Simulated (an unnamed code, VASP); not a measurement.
**TbO2 in two plane-wave programs**

Aim: how closely do two programs agree when they are given the same cell, functional and k mesh?

Calculated with the unnamed code; plane waves, with VASP 6.6.1 beside it; band structure at LDA, band structure at PBEsol and band structure at r2SCAN.

In doubt: a part-filled 4f shell, where there is one, can sit in one of many states, so energies may not be the lowest and differences between runs may mislead; derivatives with an open 4f shell can jump between states, which bears on forces and vibrations.

## Step 1: The structure

The structure is cubic, space group Fm-3m (No. 225). The conventional cell has a = 5.220 Å, b = 5.220 Å, c = 5.220 Å, α = 90.00°, β = 90.00°, γ = 90.00°. Tb has 8 O at 2.26 Å nearest. O has 4 Tb at 2.26 Å nearest. Farther neighbours and most contacts between anions are not listed.

## Step 2: VASP: band structure, LDA

A single point gives forces, pressure and levels at one fixed geometry, so differences don't come from the geometry; what else differs is listed under the comparison.

Lines of VASP's logs that name or quote its potential files are left out.

The input, INCAR:

```
SYSTEM = TbO2
PREC = Accurate
ENCUT = 520
EDIFF = 1E-06
NELM = 150
ISMEAR = 0
SIGMA = 0.02
LREAL = .FALSE.
ALGO = Normal
GGA = CA
NBANDS = 30
ISPIN = 2
MAGMOM = 6 0 0
LMAXMIX = 6
AMIX = 0.2
BMIX = 1E-04
AMIX_MAG = 0.8
BMIX_MAG = 1E-04
LORBIT = 11
LWAVE = .FALSE.
LCHARG = .FALSE.
KPAR = 4
```

The input, POSCAR:

```
TbO2
1.0
    0.0000000000      2.6100000000      2.6100000000
    2.6100000000      0.0000000000      2.6100000000
    2.6100000000      2.6100000000      0.0000000000
Tb O
1 2
Direct
    0.0000000000      0.0000000000      0.0000000000
    0.2500000000      0.2500000000      0.2500000000
    0.7500000000      0.7500000000      0.7500000000
```

The input, KPOINTS:

```
Automatic mesh
0
Gamma
5 5 5
0 0 0
```

The input, KPOINTS_OPT:

```
Line mode
16
Line-mode
Reciprocal
  0.00000000   0.00000000   0.00000000 GAMMA
  0.50000000   0.00000000   0.50000000 X

  0.50000000   0.00000000   0.50000000 X
  0.50000000   0.25000000   0.75000000 W

  0.50000000   0.25000000   0.75000000 W
  0.37500000   0.37500000   0.75000000 K

  0.37500000   0.37500000   0.75000000 K
  0.00000000   0.00000000   0.00000000 GAMMA

  0.00000000   0.00000000   0.00000000 GAMMA
  0.50000000   0.50000000   0.50000000 L

  0.50000000   0.50000000   0.50000000 L
  0.62500000   0.25000000   0.62500000 U

  0.62500000   0.25000000   0.62500000 U
  0.50000000   0.25000000   0.75000000 W

  0.50000000   0.25000000   0.75000000 W
  0.50000000   0.50000000   0.50000000 L

  0.50000000   0.50000000   0.50000000 L
  0.37500000   0.37500000   0.75000000 K

  0.62500000   0.25000000   0.62500000 U
  0.50000000   0.00000000   0.50000000 X
```

PAW data sets: Tb and O (PBE family, release 64).

Run with:

```bash
$ mpirun -np 4 vasp_std
```

Numbers of over 12 decimals in the logs are rounded to 6 here.

What it wrote:

```text
[banner, memory and clock lines left out]
running    4 mpi-ranks, on    1 nodes
 distrk:  each k-point on    1 cores,    4 groups
 distr:  one band on    1 cores,    1 groups

 POSCAR found type information on POSCAR TbO
 POSCAR found :  2 types and       3 ions
|                                                                             |
|               ----> ADVICE to this user running VASP <----                  |
|                                                                             |
|     You enforced a specific xc type in the INCAR file but a different       |
|     [... a line on the potential file left out ...]
|     I HOPE YOU KNOW WHAT YOU ARE DOING!                                     |
|                                                                             |

 LDA part: xc-table for (Slater(with rela. corr.)+CA(PZ))
 , standard interpolation
 POSCAR, INCAR and KPOINTS ok, starting setup
 FFT: planning ... GRIDC
 FFT: planning ... GRID_SOFT
 FFT: planning ... GRID
 WAVECAR not read
 entering main loop
       N       E                     dE             d eps       ncg     rms          rms(c)
DAV:   1     0.211351612326E+03    0.21135E+03   -0.11990E+04  1770   0.535E+03
DAV:   2    -0.110555694003E+02   -0.22241E+03   -0.18275E+03  1772   0.549E+02
DAV:   3    -0.350346849711E+02   -0.23979E+02   -0.23455E+02  1636   0.125E+02
DAV:   4    -0.376380008699E+02   -0.26033E+01   -0.25870E+01  2302   0.252E+01
DAV:   5    -0.378015349169E+02   -0.16353E+00   -0.16340E+00  1816   0.772E+00    0.586E+01
DAV:   6    -0.303530742594E+02    0.74485E+01   -0.13875E+01  1558   0.121E+02    0.111E+02
DAV:   7    -0.306592837434E+02   -0.30621E+00   -0.29275E+00  1764   0.129E+01    0.127E+02
DAV:   8    -0.389956961746E+02   -0.83364E+01   -0.23823E+01  1620   0.106E+02    0.221E+02
DAV:   9    -0.401770043094E+02   -0.11813E+01   -0.88826E+01  1472   0.287E+02    0.119E+02
DAV:  10    -0.371304546652E+02    0.30465E+01   -0.41598E+00  2116   0.338E+01    0.779E+01
DAV:  11    -0.345188944939E+02    0.26116E+01   -0.39139E+01  1460   0.156E+02    0.194E+02
DAV:  12    -0.458912185208E+02   -0.11372E+02   -0.10045E+01  1976   0.613E+01    0.291E+02
DAV:  13    -0.414181604900E+02    0.44731E+01   -0.10233E+00  2108   0.216E+01    0.264E+02
DAV:  14    -0.406891581341E+02    0.72900E+00   -0.82899E-02  2242   0.372E+00    0.240E+02
[...]
DAV:  34    -0.307876822248E+02    0.12943E-01   -0.65189E-03  1894   0.168E+00    0.345E+01
DAV:  35    -0.307990860240E+02   -0.11404E-01   -0.13979E-02  2144   0.263E+00    0.313E+01
DAV:  36    -0.307981039722E+02    0.98205E-03   -0.11705E-03  1934   0.395E-01    0.304E+01
DAV:  37    -0.308018193830E+02   -0.37154E-02   -0.12706E-04  2288   0.335E-01    0.303E+01
DAV:  38    -0.308066778215E+02   -0.48584E-02   -0.86924E-05  1822   0.439E-01    0.303E+01
DAV:  39    -0.308014158617E+02    0.52620E-02   -0.12268E-03  1780   0.159E+00    0.274E+01
DAV:  40    -0.307983550185E+02    0.30608E-02   -0.14232E-03  2118   0.117E+00    0.248E+01
DAV:  41    -0.307701917754E+02    0.28163E-01   -0.26095E-03  1916   0.244E+00    0.200E+01
[...]
k-point batch [11-20\160]
       N       E                     dE             ncg
DAV:   1    -0.303820951231E+03   -0.11580E+05     1784
DAV:   2    -0.220829218076E+04   -0.19045E+04     1670
DAV:   3    -0.244325479377E+04   -0.23496E+03     1504
DAV:   4    -0.247116908423E+04   -0.27914E+02     2040
DAV:   5    -0.247392443370E+04   -0.27553E+01     2044
DAV:   6    -0.247409254896E+04   -0.16812E+00     1838
DAV:   7    -0.247410379857E+04   -0.11250E-01     1982
DAV:   8    -0.247410412275E+04   -0.32418E-03     1758
DAV:   9    -0.247410414514E+04   -0.22388E-04     1956
DAV:  10    -0.247410414583E+04   -0.69120E-06      856
[...]
k-point batch [151-160\160]
       N       E                     dE             ncg
DAV:   1    -0.355782126004E+03   -0.12278E+05     1792
DAV:   2    -0.220740257523E+04   -0.18516E+04     1660
DAV:   3    -0.244018837166E+04   -0.23279E+03     1484
DAV:   4    -0.246872796424E+04   -0.28540E+02     2072
DAV:   5    -0.247136077361E+04   -0.26328E+01     1870
DAV:   6    -0.247160297945E+04   -0.24221E+00     1964
DAV:   7    -0.247161352506E+04   -0.10546E-01     1794
DAV:   8    -0.247161415425E+04   -0.62919E-03     1934
DAV:   9    -0.247161417241E+04   -0.18161E-04     1776
DAV:  10    -0.247161417332E+04   -0.91254E-06      872
```

OUTCAR, selected parts (step 2):

```text
ion  position               nearest neighbor table
   1  0.000  0.000  0.000-   2 2.26   3 2.26   3 2.26   3 2.26   3 2.26   2 2.26   2 2.26   2 2.26

  LATTYP: Found a face centered cubic cell.
 ALAT       =     5.2200000000

 Subroutine GETGRP returns: Found 48 space group operations
 (whereof 48 operations were pure point group operations)

The static configuration has the point symmetry O_h .

 Found     10 irreducible k-points:

   k-points           NKPTS =     10   k-points in BZ     NKDIM =     10   number of bands    NBANDS=     30

   dimension x,y,z NGX =    28 NGY =   28 NGZ =   28
   dimension x,y,z NGXF=    56 NGYF=   56 NGZF=   56

   ENCUT  =  520.0 eV  38.22 Ry    6.18 a.u.   6.86  6.86  6.86*2*pi/ulx,y,z

   NELECT =      31.0000    total number of electrons

 k-points in reciprocal lattice and weights: Automatic mesh
   0.00000000  0.00000000  0.00000000       0.008
   0.20000000  0.00000000  0.00000000       0.064
   0.40000000  0.00000000  0.00000000       0.064
   0.20000000  0.20000000  0.00000000       0.048
   0.40000000  0.20000000  0.00000000       0.192
  -0.40000000  0.20000000  0.00000000       0.192
  -0.20000000  0.20000000  0.00000000       0.096
   0.40000000  0.40000000  0.00000000       0.048
  -0.40000000  0.40000000  0.00000000       0.096
  -0.40000000  0.40000000  0.20000000       0.192

 average (electrostatic) potential at core
       1 -41.7258       2 -70.9054       3 -70.9054

 E-fermi :   2.4862

 spin component 1
 k-point     1 :       0.0000    0.0000    0.0000
  band No.  band energies     occupation
    ...
     15      -1.8418      1.00000
     16      -1.5400      1.00000
     17       2.0938      1.00000
     18       2.0938      1.00000
     19       2.0938      1.00000
     20       7.8144      0.00000
     21       7.8144      0.00000
     22       8.7958      0.00000
     23      14.1218      0.00000
     24      14.1218      0.00000
    ...

 k-point     2 :       0.2000    0.0000    0.0000
  band No.  band energies     occupation
    ...
     15      -1.6313      1.00000
     16      -0.8617      1.00000
     17       1.3395      1.00000
     18       1.6640      1.00000
     19       1.6640      1.00000
     20       8.2827      0.00000
     21       8.2827      0.00000
     22       9.8073      0.00000
     23      13.1191      0.00000
     24      13.6481      0.00000
    ...

 k-point     3 :       0.4000    0.0000    0.0000
  band No.  band energies     occupation
    ...
     15      -1.3627      1.00000
     16       0.2847      1.00000
     17       0.4666      1.00000
     18       1.3242      1.00000
     19       1.3242      1.00000
     20       8.5780      0.00000
     21       8.5780      0.00000
     22      10.4204      0.00000
     23      12.2403      0.00000
     24      13.0965      0.00000
    ...

 k-point     4 :       0.2000    0.2000    0.0000
  band No.  band energies     occupation
    ...
     15      -1.4665      1.00000
     16      -0.5268      1.00000
     17       0.1061      1.00000
     18       2.0730      1.00000
     19       2.0730      1.00000
     20       8.2598      0.00000
     21       8.3722      0.00000
     22      10.3051      0.00000
     23      13.1526      0.00000
     24      13.1526      0.00000
    ...

 k-point     5 :       0.4000    0.2000    0.0000
  band No.  band energies     occupation
    ...
     15      -1.0013      1.00000
     16      -0.5123      1.00000
     17       0.8594      1.00000
     18       1.5503      1.00000
     19       1.6516      1.00000
     20       8.2013      0.00000
     21       8.8595      0.00000
     22      11.0204      0.00000
     23      12.0686      0.00000
     24      12.6937      0.00000
    ...

 k-point     6 :      -0.4000    0.2000    0.0000
  band No.  band energies     occupation
    ...
     15      -0.6769      1.00000
     16      -0.4341      1.00000
     17       0.8357      1.00000
     18       1.3624      1.00000
     19       1.6573      1.00000
     20       8.0691      0.00000
     21       9.0003      0.00000
     22      10.9342      0.00000
     23      11.7831      0.00000
     24      12.7701      0.00000
    ...

  Total        0.1381886      0.1381886      0.1381886     -0.0000000     -0.0000000      0.0000000
  in kB        6.2263187      6.2263187      6.2263187     -0.0000000     -0.0000000      0.0000000
  external PRESSURE =       6.2263187 kB  Pullay stress =       0.0000000 kB

  energy-cutoff  :      520.00
  volume of cell :       35.56
      direct lattice vectors                 reciprocal lattice vectors
     0.000000000  2.610000000  2.610000000    -0.191570881  0.191570881  0.191570881
     2.610000000  0.000000000  2.610000000     0.191570881 -0.191570881  0.191570881
     2.610000000  2.610000000  0.000000000     0.191570881  0.191570881 -0.191570881

 POSITION                                       TOTAL-FORCE (eV/Angst)
 -----------------------------------------------------------------------------------
      0.00000      0.00000      0.00000         0.000000     -0.000000     -0.000000
      1.30500      1.30500      1.30500        -0.000000     -0.000000     -0.000000
      3.91500      3.91500      3.91500         0.000000      0.000000      0.000000
 -----------------------------------------------------------------------------------
    total drift:                                0.000000      0.000000      0.000000

  FREE ENERGIE OF THE ION-ELECTRON SYSTEM (eV)
  ---------------------------------------------------
  free  energy   TOTEN  =       -30.7260993216 eV

  energy  without entropy=      -30.7260993216  energy(sigma->0) =      -30.72609932

 total charge
# of ion       s       p       d       f       tot
--------------------------------------------------
    1        2.044   5.694   0.629   7.802  16.169
    2        1.562   3.435   0.000   0.000   4.997
    3        1.562   3.435   0.000   0.000   4.997
--------------------------------------------------
tot          5.168  12.564   0.629   7.802  26.163

 magnetization (x)
# of ion       s       p       d       f       tot
--------------------------------------------------
    1       -0.002  -0.033   0.026   6.175   6.166
    2        0.006   0.303   0.000   0.000   0.309
    3        0.006   0.303   0.000   0.000   0.309
--------------------------------------------------
tot          0.011   0.572   0.026   6.175   6.784

[... 6 further parts left out ...]
```

Without U or exact exchange, f electrons of an open shell come out too delocalised. The PAW data sets were made with PBE, a small mismatch for LDA.

(Part 1 of 3 ends here.)

[Lines on the potential files, build, host, timing and source positions are cut from VASP's logs without a mark.]

[Logs are printed without paths, hosts, clocks, repeated set-up lines and the standing remarks that a program may print on its own settings, such as how far it seeks lower states.]

[Hosts, paths, dates, database ids (printed as entryN), source tags and the programs' standing remarks are cut or masked in the printed files.]
